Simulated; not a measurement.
# LaS (Fm-3m): a series of runs

Runs on LaS. Level: RPBE+D3(BJ)+ATM. Tasks: single point, equation of state.

Program: an electronic-structure code. These are calculated values, not measurements. Logs are shortened: lines on timing, memory, paths and dates and some standing lists are left out, and cuts for length are marked.

### Step 1. The crystal as given

It takes space group Fm-3m (No. 225, cubic). Conventional cell: a = 5.854 Å, b = 5.854 Å, c = 5.854 Å, α = 90.00°, β = 90.00°, γ = 90.00°. Around La (site symmetry m-3m) lie 6 S at 2.93 Å. S (site symmetry m-3m) is surrounded by 6 La at 2.93 Å.

### Step 2. Single point, RPBE+D3(BJ)+ATM, spin-orbit coupling, no magnetisation, 23.57 Å³/atom (volume scaled by 0.94)

input.yaml reads:

```yaml
crystal:
  lattice:
    - [0.0, 2.8672485402, 2.8672485402]
    - [2.8672485402, 0.0, 2.8672485402]
    - [2.8672485402, 2.8672485402, 0.0]
  atoms:
    - { symbol: La, position: [0.0, 0.0, 0.0] }
    - { symbol: S, position: [0.5, 0.5, 0.5] }
kpoints:
  mp_grid: { grid: [6, 6, 6] }
scf:
  occupations: { method: fermi_dirac, width: 0.15 }
hamiltonian:
  xc: rpbe
  dispersion: d3bjatm
  pseudopotentials:
    kind: all_electron
    lapw: { basis_error: 0.001 }
    nuclear_model: point
magnetization:
  noncollinear: true
  spin_orbit: true
output:
  forces: true
  stress: true
  eigenvalues: true
```

Potentials or basis: all-electron LAPW, point nuclei.

Launch:

```bash
$ dft run input.yaml --threads 2 --pin off --max-ram 5120MiB --backend cpu --events-out ev --progress --plain --runs-dir out
```

The program printed:

```text
Warning: RAYON_NUM_THREADS=2 ignored (pool sized by the plan → 2); use --threads N
LAPW: plane waves up to 6.789 Å⁻¹, error target 1.0e-3 eV per atom; Dirac's equation on spinors; S in spheres of 1.317 Å, 14 of its electrons in bands; La in spheres of 1.550 Å, 29 of its electrons in bands (how accurate: hamiltonian.pseudopotentials.lapw.basis_error, Limitations)
Engine: dft, x86_64-unknown-linux-gnu
Pseudopotentials: kind: all_electron
Pseudopotential: La, LAPW, valence charge 29, lapw/all_electron/dirac/La, Dirac's equation, point nucleus
Pseudopotential: S, LAPW, valence charge 14, lapw/all_electron/dirac/S, Dirac's equation, point nucleus
Functional definition: RPBE
  parameter kappa = 0.804
  parameter beta = 0.06672455060314922
  exchange = rpbe_x(kappa = kappa, mu = beta*pi^2/3)
  correlation = pbe_c(beta = beta)
non-collinear run that drives no moment, with spin-orbit: no starting moment large enough to seed its density (crystal.atoms[].spin), no starting occupations that ask for one, no magnetisation constraint and no magnetic field, so the semilocal B_xc is pinned to zero
Crystal: 2 atoms, lattice volume = 47.144 Å³
Basis set: ecut = 175.61512566869612 eV, 259 PW (Γ), exchange–correlation at level 2
Bands: 52, of which v1, the nominal top of the filled ones, is band 43 counted from 1 (42 counted from 0)
Symmetry: 48 space group operations + 48 with time reversal
Magnetic group: BNS 225.117 (UNI 1619), of the structure as read, at distance tolerance 3.6e-5 Å
k-points: 16 of 216
Non-local potential: La, projectors of the file, none
Non-local potential: S, projectors of the file, none
Initial density: superposition of atomic densities (chi_scale 0.1, normalization cell, long waves kept (reshape's long-wave potential 0.00 eV rms))
Initial wavefunctions: plane waves of lowest kinetic energy (no species holds an atomic orbital)
Functional: x = rpbe, c = pbe(β = 0.06672455060314922)
iter 1 solved again at ethr=1.22e-3 eV; its pass at ethr=1.00e-1 eV (dr2=5.25e-1 eV) is discarded
SCF iter   1: F=—  HF=-242119.425348 eV  |F-HF|=—  |Δ(HF+E_count)|=         —  Δρ=2.36e-2  dr2=5.25e-1  dr2_m=0.00e0 (ungated)  ethr=1.22e-3  |M|=0.00e0 ∫|m|=0.00e0 μB  β_m=0.30  ⟨swp⟩=2.0  Hψ=5410  notcnv=0
preconditioner: auto → none  [insulator: Δε(μ)=0.500 eV  Ē_g=12.126 eV  σ=0.150 eV  W_gap=0.60  n_scr=14 (ndim 8)  ℏωp=20.9 eV  f_vac=0.000  D(μ)=0.68/eV (n_scr^D=0)  ε∞_Penn≈4.0]
SCF iter   2: F=—  HF=-242119.285405 eV  |F-HF|=—  |Δ(HF+E_count)|=   1.40e-1  Δρ=1.04e-2  dr2=9.35e-2  dr2_m=0.00e0 (ungated)  ethr=1.22e-3  |M|=0.00e0 ∫|m|=0.00e0 μB  β_m=0.38  ⟨swp⟩=2.0  Hψ=2688  notcnv=0
SCF iter   3: F=—  HF=-242119.275271 eV  |F-HF|=—  |Δ(HF+E_count)|=   1.01e-2  Δρ=4.05e-3  dr2=1.30e-2  dr2_m=0.00e0 (ungated)  ethr=2.17e-4  |M|=0.00e0 ∫|m|=0.00e0 μB  β_m=0.49  ⟨swp⟩=2.1  Hψ=2655  notcnv=0
iter 4 solved again at ethr=1.02e-6 eV; its pass at ethr=3.01e-5 eV (dr2=4.38e-4 eV) is discarded
SCF iter   4: F=—  HF=-242119.278150 eV  |F-HF|=—  |Δ(HF+E_count)|=         —  Δρ=8.66e-4  dr2=4.39e-4  dr2_m=0.00e0 (ungated)  ethr=1.02e-6  |M|=0.00e0 ∫|m|=0.00e0 μB  β_m=0.54  ⟨swp⟩=2.0  Hψ=4434  notcnv=0
the basis was enlarged: its passes take 5.9 MiB over the memory plan, 2 of 2 planned eigensolver slots
SCF iter   5: F=—  HF=-242119.278573 eV  |F-HF|=—  |Δ(HF+E_count)|=   4.23e-4  Δρ=1.06e-4  dr2=3.67e-6  dr2_m=0.00e0 (ungated)  ethr=1.02e-6  |M|=0.00e0 ∫|m|=0.00e0 μB  β_m=0.66  ⟨swp⟩=3.0  Hψ=2835  notcnv=0
SCF iter   6: F=—  HF=-242119.278586 eV  |F-HF|=—  |Δ(HF+E_count)|=   1.33e-5  Δρ=1.82e-5  dr2=1.43e-7  dr2_m=0.00e0 (ungated)  ethr=8.54e-9  |M|=0.00e0 ∫|m|=0.00e0 μB  β_m=0.81  ⟨swp⟩=3.1  Hψ=2970  notcnv=0
SCF iter   7: F=-242119.278587 eV  HF=-242119.278587 eV  |F-HF|=1.75e-10  |Δ(HF+E_count)|=   2.45e-7  Δρ=2.75e-6  dr2=5.57e-9  dr2_m=0.00e0 (ungated)  ethr=3.32e-10  |M|=0.00e0 ∫|m|=0.00e0 μB  ⟨swp⟩=3.0  Hψ=2931  notcnv=0
SCF 1 converged in 7 iterations: F = -242119.278587 eV  dr2 = 5.57e-9
SCF converged after 7 iterations
Magnetization: |M| = 0.0000 μB,  M = (+0.0000, +0.0000, +0.0000) μB
Absolute magnetization: 0.0000 μB (∫|m|)
  site 0: m = (+0.0000, +0.0000, +0.0000) μB, |m| = 0.0000 μB  (R = 1.55 Å)
  site 1: m = (+0.0000, +0.0000, +0.0000) μB, |m| = 0.0000 μB  (R = 1.32 Å)
Free energy (F): -242119.278587 eV
Harris-Foulkes:  -242119.278587 eV  (|F-HF|=1.75e-10)
Internal energy: -242119.222659 eV  (E = F + TS)
E sigma→0 (E₀):  -242119.250623 eV
Entropy (-TS):   -0.055928 eV (-27.964 meV/atom)
Fermi energy:    15.420296 eV
--- Per-component energies (eV) ---
  E_band       = -3527.689126
  E_kinetic    = 258412.188881
  E_xc         = -6270.540773
  E_electrostatic = -494255.401814  (all electrons and nuclei)
  E_disp       = -5.468953  (pairwise vdW)
  E_smearing   = -0.055928  (= −TS)
  E_closure    = 0.000000  (closes the sum)
  E_atoms      = -242101.359140  (free atoms, spherical and without spin; not in F)
  Σ components = -242119.278587   (vs F -242119.278587, Δ=0.00e0)
  Basis errors (estimates in eV, not in F): energy 4.4e-4 per atom: plane waves 3.9e-4 (2.2e-4 summed), levels above the bands 2.5e-7, relativity 2.1e-8, radial functions 4.8e-5, core shells 1.7e-12; eigenvalues (radial functions only) 8.9e-7; not estimated: angular momenta, meshes, grids; target (lapw.basis_error) 1.0e-3; muffin-tin radii S 1.317 Å, La 1.550 Å
--- Forces (eV/Å), atoms counted from 1 ---
  atom   1  La     0.00000000     0.00000000     0.00000000
  atom   2  S      0.00000000     0.00000000     0.00000000
  max |Σ_I F_I| component: 2.21e-24 eV/Å
--- Stress (GPa, compression-positive) ---
      -15.549106       0.000000      -0.000000
        0.000000     -15.549106       0.000000
       -0.000000       0.000000     -15.549106
  P = ⅓ Tr σ = -15.5491 GPa (-155.491 kbar)
--- Band table (eV; the first three rows and the last of 16) ---
  k-point 0: bands = ["-243.9579", "-243.9579", "-191.2000", "-191.2000", "-189.5279", "-189.5279", "-172.4377", "-172.4377", "-172.4377", "-172.4377", "-136.6021", "-136.6021", "-135.3415", "-135.3415", "-135.3415", "-135.3415", "-83.3008", "-83.3008", "-83.3008", "-83.3008", "-80.3366", "-80.3366", "-80.3363", "-80.3363", "-80.3363", "-80.3363", "-17.4750", "-17.4750", "-2.7103", "-2.7103", "-0.2650", "-0.2650", "-0.2650", "-0.2650", "1.3437", "1.3437", "11.9664", "11.9664", "12.1334", "12.1334", "12.1334", "12.1334", "15.5487", "15.5487", "15.5487", "15.5487", "15.6382", "15.6382", "16.6104", "16.6104", "16.6104", "16.6104"]
  k-point 1: bands = ["-243.9579", "-243.9579", "-191.2000", "-191.2000", "-189.5279", "-189.5279", "-172.4377", "-172.4377", "-172.4377", "-172.4377", "-136.6021", "-136.6021", "-135.3415", "-135.3415", "-135.3415", "-135.3415", "-83.3008", "-83.3008", "-83.3008", "-83.3008", "-80.3366", "-80.3366", "-80.3363", "-80.3363", "-80.3363", "-80.3363", "-17.4492", "-17.4492", "-2.8405", "-2.8405", "-0.7264", "-0.7264", "-0.2827", "-0.2827", "1.9830", "1.9830", "11.2319", "11.2319", "11.5087", "11.5087", "11.5728", "11.5728", "15.5260", "15.5260", "15.9619", "15.9619", "16.0085", "16.0085", "17.1287", "17.1287", "17.1442", "17.1442"]
  k-point 2: bands = ["-243.9579", "-243.9579", "-191.2000", "-191.2000", "-189.5279", "-189.5279", "-172.4377", "-172.4377", "-172.4377", "-172.4377", "-136.6021", "-136.6021", "-135.3415", "-135.3415", "-135.3415", "-135.3415", "-83.3008", "-83.3008", "-83.3007", "-83.3007", "-80.3366", "-80.3366", "-80.3363", "-80.3363", "-80.3363", "-80.3363", "-17.3970", "-17.3970", "-3.1327", "-3.1327", "-1.1960", "-1.1960", "-0.3175", "-0.3175", "2.8612", "2.8612", "9.9982", "9.9982", "10.7480", "10.7480", "10.7844", "10.7844", "16.0175", "16.0175", "16.7619", "16.7619", "16.7957", "16.7957", "17.4178", "17.4178", "17.4506", "17.4506"]
  k-point 15: bands = ["-243.9579", "-243.9579", "-191.2000", "-191.2000", "-189.5279", "-189.5279", "-172.4377", "-172.4377", "-172.4377", "-172.4377", "-136.6021", "-136.6021", "-135.3415", "-135.3415", "-135.3415", "-135.3415", "-83.3007", "-83.3007", "-83.3007", "-83.3007", "-80.3366", "-80.3366", "-80.3363", "-80.3363", "-80.3363", "-80.3363", "-17.3390", "-17.3390", "-3.1474", "-3.1474", "-1.0484", "-1.0484", "-0.8819", "-0.8819", "1.9912", "1.9912", "10.8673", "10.8673", "11.6181", "11.6181", "11.8646", "11.8646", "14.7689", "14.7689", "16.7943", "16.7943", "17.2663", "17.2663", "17.4379", "17.4379", "17.5068", "17.5068"]
```

It took 6.6 s on 2 threads of AMD EPYC 9R45 (Zen 5), shared host; peak memory 0.44 GiB.

Results:

| Item | Value |
| --- | --- |
| Free energy | -242119.2786 eV |
| Pressure | -15.5 GPa |
| Band gap on the k mesh | none (metal or under the smearing width) |

Caveat: the k mesh is thin for a metal, which can move the energy by tens of meV per atom; pairwise dispersion overbinds metals, which lowers pressure and volume.

### Step 3. Single point, RPBE+D3(BJ)+ATM, spin-orbit coupling, no magnetisation, 24.07 Å³/atom (volume scaled by 0.96)

input.yaml, as its differences from that of step 2:

```diff
@@ -2,5 +2,5 @@
   lattice:
-    - [0.0, 2.8672485402, 2.8672485402]
-    - [2.8672485402, 0.0, 2.8672485402]
-    - [2.8672485402, 2.8672485402, 0.0]
+    - [0.0, 2.8874410966, 2.8874410966]
+    - [2.8874410966, 0.0, 2.8874410966]
+    - [2.8874410966, 2.8874410966, 0.0]
   atoms:
```

Potentials or basis: all-electron LAPW, point nuclei.

Launch:

```bash
$ dft run input.yaml --threads 2 --pin off --max-ram 5120MiB --backend cpu --events-out ev --progress --plain --runs-dir out
```

Run time: 6.5 s. Hardware: 2 threads of AMD EPYC 9R45 (Zen 5), shared host; peak memory 0.43 GiB.

It converged, with:

- Free energy: -242119.1767 eV
- Pressure: -17.0 GPa
- Band gap on the k mesh: none (metal or under the smearing width)

Caveat: the k mesh is thin for a metal, which can move the energy by tens of meV per atom; pairwise dispersion overbinds metals, which lowers pressure and volume.

### Step 4. Single point, RPBE+D3(BJ)+ATM, spin-orbit coupling, no magnetisation, 24.58 Å³/atom (volume scaled by 0.98)

input.yaml, as its differences from that of step 3:

```diff
@@ -2,5 +2,5 @@
   lattice:
-    - [0.0, 2.8874410966, 2.8874410966]
-    - [2.8874410966, 0.0, 2.8874410966]
-    - [2.8874410966, 2.8874410966, 0.0]
+    - [0.0, 2.9073551128, 2.9073551128]
+    - [2.9073551128, 0.0, 2.9073551128]
+    - [2.9073551128, 2.9073551128, 0.0]
   atoms:
```

Launch:

```bash
$ dft run input.yaml --threads 2 --pin off --max-ram 5120MiB --backend cpu --events-out ev --progress --plain --runs-dir out
```

Wall time 6.4 s (2 threads of AMD EPYC 9R45 (Zen 5), shared host); peak memory 0.44 GiB.

It converged, with:

```yaml
Free_energy: -242119.0665 eV
Pressure: -18.2 GPa
Band_gap_on_the_k_mesh: none (metal or under the smearing width)
```

Caveat: the k mesh is thin for a metal, which can move the energy by tens of meV per atom; pairwise dispersion overbinds metals, which lowers pressure and volume.

### Step 5. Single point, RPBE+D3(BJ)+ATM, spin-orbit coupling, no magnetisation, 25.08 Å³/atom

input.yaml, as its differences from that of step 4:

```diff
@@ -2,5 +2,5 @@
   lattice:
-    - [0.0, 2.9073551128, 2.9073551128]
-    - [2.9073551128, 0.0, 2.9073551128]
-    - [2.9073551128, 2.9073551128, 0.0]
+    - [0.0, 2.927, 2.927]
+    - [2.927, 0.0, 2.927]
+    - [2.927, 2.927, 0.0]
   atoms:
```

Launch:

```bash
$ dft run input.yaml --threads 2 --pin off --max-ram 5120MiB --backend cpu --events-out ev --progress --plain --runs-dir out
```

Run time: 6.5 s. Hardware: 2 threads of AMD EPYC 9R45 (Zen 5), shared host; peak memory 0.43 GiB.

It converged, with:

```
Free energy            : -242118.9493 eV
Pressure               : -19.2 GPa
Band gap on the k mesh : none (metal or under the smearing width)
```

Caveat: the k mesh is thin for a metal, which can move the energy by tens of meV per atom; pairwise dispersion overbinds metals, which lowers pressure and volume.

### Step 6. Single point, RPBE+D3(BJ)+ATM, spin-orbit coupling, no magnetisation, 25.58 Å³/atom (volume scaled by 1.02)

input.yaml, as its differences from that of step 5:

```diff
@@ -2,5 +2,5 @@
   lattice:
-    - [0.0, 2.927, 2.927]
-    - [2.927, 0.0, 2.927]
-    - [2.927, 2.927, 0.0]
+    - [0.0, 2.9463846709, 2.9463846709]
+    - [2.9463846709, 0.0, 2.9463846709]
+    - [2.9463846709, 2.9463846709, 0.0]
   atoms:
```

Potentials or basis: all-electron LAPW, point nuclei.

Launch:

```bash
$ dft run input.yaml --threads 2 --pin off --max-ram 5120MiB --backend cpu --events-out ev --progress --plain --runs-dir out
```

Run time: 6.6 s. Hardware: 2 threads of AMD EPYC 9R45 (Zen 5), shared host; peak memory 0.44 GiB.

Results (log left out):

```yaml
Free_energy: -242118.8260 eV
Pressure: -20.1 GPa
Band_gap_on_the_k_mesh: none (metal or under the smearing width)
```

Caveat: the k mesh is thin for a metal, which can move the energy by tens of meV per atom; pairwise dispersion overbinds metals, which lowers pressure and volume.

### Step 7. Single point, RPBE+D3(BJ)+ATM, spin-orbit coupling, no magnetisation, 26.08 Å³/atom (volume scaled by 1.04)

input.yaml, as its differences from that of step 6:

```diff
@@ -2,5 +2,5 @@
   lattice:
-    - [0.0, 2.9463846709, 2.9463846709]
-    - [2.9463846709, 0.0, 2.9463846709]
-    - [2.9463846709, 2.9463846709, 0.0]
+    - [0.0, 2.965517575, 2.965517575]
+    - [2.965517575, 0.0, 2.965517575]
+    - [2.965517575, 2.965517575, 0.0]
   atoms:
```

Launch:

```bash
$ dft run input.yaml --threads 2 --pin off --max-ram 5120MiB --backend cpu --events-out ev --progress --plain --runs-dir out
```

Wall time 6.3 s (2 threads of AMD EPYC 9R45 (Zen 5), shared host); peak memory 0.44 GiB.

The run converged. Its results:

```yaml
Free_energy: -242118.6975 eV
Pressure: -20.9 GPa
Band_gap_on_the_k_mesh: none (metal or under the smearing width)
```

Caveat: the k mesh is thin for a metal, which can move the energy by tens of meV per atom; pairwise dispersion overbinds metals, which lowers pressure and volume.

### Step 8. Single point, RPBE+D3(BJ)+ATM, spin-orbit coupling, no magnetisation, 26.58 Å³/atom (volume scaled by 1.06)

input.yaml, as its differences from that of step 7:

```diff
@@ -2,5 +2,5 @@
   lattice:
-    - [0.0, 2.965517575, 2.965517575]
-    - [2.965517575, 0.0, 2.965517575]
-    - [2.965517575, 2.965517575, 0.0]
+    - [0.0, 2.9844067312, 2.9844067312]
+    - [2.9844067312, 0.0, 2.9844067312]
+    - [2.9844067312, 2.9844067312, 0.0]
   atoms:
```

Launch:

```bash
$ dft run input.yaml --threads 2 --pin off --max-ram 5120MiB --backend cpu --events-out ev --progress --plain --runs-dir out
```

It took 6.5 s on 2 threads of AMD EPYC 9R45 (Zen 5), shared host; peak memory 0.41 GiB.

The run converged. Its results:

* Free energy: -242118.5647 eV
* Pressure: -21.5 GPa
* Band gap on the k mesh: none (metal or under the smearing width)

Caveat: the k mesh is thin for a metal, which can move the energy by tens of meV per atom; pairwise dispersion overbinds metals, which lowers pressure and volume.

### Step 9. Equation of state, RPBE+D3(BJ)+ATM, spin-orbit coupling, no magnetisation

Potentials or basis: all-electron LAPW, point nuclei.

This step only gathers the single runs of the series.

What came out:

```yaml
Equilibrium_volume: outside the volumes run
```

Energy against volume, from the lowest point:
```tsv
volume (Å³/atom)	energy (meV/atom)
23.572	0.00
24.074	50.94
24.575	106.02
25.077	164.65
25.578	226.31
26.080	290.54
26.581	356.93
```
